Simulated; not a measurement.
Crystal: Nb2O5.

```
Nb O
1.0
     3.09110   -2.62631    0.00000
     3.09110    2.62631    0.00000
    -2.80016    0.00000    5.13074
Nb O
2 5
Direct
  0.15030 0.22909 0.29506
  0.77091 0.84970 0.70494
  0.36268 0.79107 0.35373
  0.76211 0.88408 0.03605
  0.11592 0.23789 0.96395
  0.20893 0.63732 0.64627
  0.71714 0.28286 0.50000
```

The cell comes from a database or a generator and needn't be the stable form of this composition.

- Program: an electronic-structure code
- Task: relaxation of cell and atoms
- Functional: revPBE
- Dispersion: D3(BJ)
- Potentials or basis: built-in PAW
- Cutoff: 420 eV (not typed: the program's choice for these potentials)
- k mesh: 7 × 7 × 5
- Occupations: fermi-dirac, width 0.05 eV
- Spin: no spin polarisation

At the start: volume 11.90 Å³/atom.

Task: Where does the relaxation end?

Result: It ends after 12 steps and the volume is 11.16 Å³/atom (-6.3 %); space group C2 (No. 5, to 0.05 Å).

The path:
```tsv
step	energy change (eV)	largest force (eV/Å)	volume (Å³)
1	0.0000	0.5665	83.30
2	-0.0953	0.3414	78.74
3	-0.1064	0.1887	79.38
4	-0.1083	0.0572	79.34
5	-0.1104	0.0366	79.11
6	-0.1138	0.0278	78.53
7	-0.1140	0.0054	78.54
8	-0.1004	0.0056	78.54
9	-0.1030	0.0084	78.04
10	-0.1029	0.0082	78.09
11	-0.1029	0.0021	78.09
12	-0.1011	0.0021	78.09
```

Final structure:
```
Nb O
1.0
     3.00316   -2.55246    0.02656
     3.00316    2.55246    0.02656
    -2.67641    0.00000    5.07001
Nb O
2 5
Direct
  0.14785 0.23249 0.29222
  0.76751 0.85215 0.70778
  0.36506 0.78307 0.34787
  0.75614 0.88822 0.04070
  0.11178 0.24386 0.95930
  0.21693 0.63494 0.65213
  0.72274 0.27726 0.50000
```

Caveat: the plane-wave basis is chosen anew once the cell has moved, so the energies of steps on either side of that aren't comparable; the pressure holds a Pulay correction of +0.7 GPa for the finite cutoff; the PAW data sets come from PBE, with cores solved anew for the run's functional, which leaves a small shift of forces and pressure.

The revPBE+D3(BJ) cell relaxation behind this (7 atoms in its input) needed 91 s (wall time) on 4 threads of AMD EPYC 7R43 (Zen 3), with a peak memory of 0.53 GiB. Command: `dft run input.yaml --threads 4 --pin off --max-ram 11264MiB --backend cpu --events-out ev --progress --plain --runs-dir out`. The host was shared, and the program was a development build.
